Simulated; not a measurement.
Level of theory: DFT PBEsol, scalar-relativistic, plane waves, PAW.

Settings: cutoff 420 eV, Γ-centred mesh 10×10×10 on the computed 3-atom cell, Gaussian smearing of 0.10 eV; no spin polarisation.

Structure with the computed forces (eV/Å) in the last three columns:

```xyz
3
Lattice="0.0035 3.2952 3.2809 3.3116 0.0049 3.2795 3.3273 3.3095 -0.0108" Properties=species:S:1:pos:R:3:forces:R:3 pbc="T T T" pressure_GPa=8.90
Sb    1.7117    1.6313    1.6581   -0.3810    0.1940   -0.3640
Sb    5.0330    4.8946    4.8721   -0.5070    0.5800    0.5970
Au   -0.1023    0.0837    0.0196    0.8880   -0.7740   -0.2330
```

Stress tensor (GPa, compression positive):

```
 8.74 -1.39 -0.67
-1.39  8.87  0.17
-0.67  0.17  9.10
```

Spin–orbit coupling is left out, which can shift energies with elements as heavy as these.

Run time: the PBEsol single point behind this (3 atoms in its input) took 2.1 min (wall time) on one thread (processor not recorded). The program was a development build.
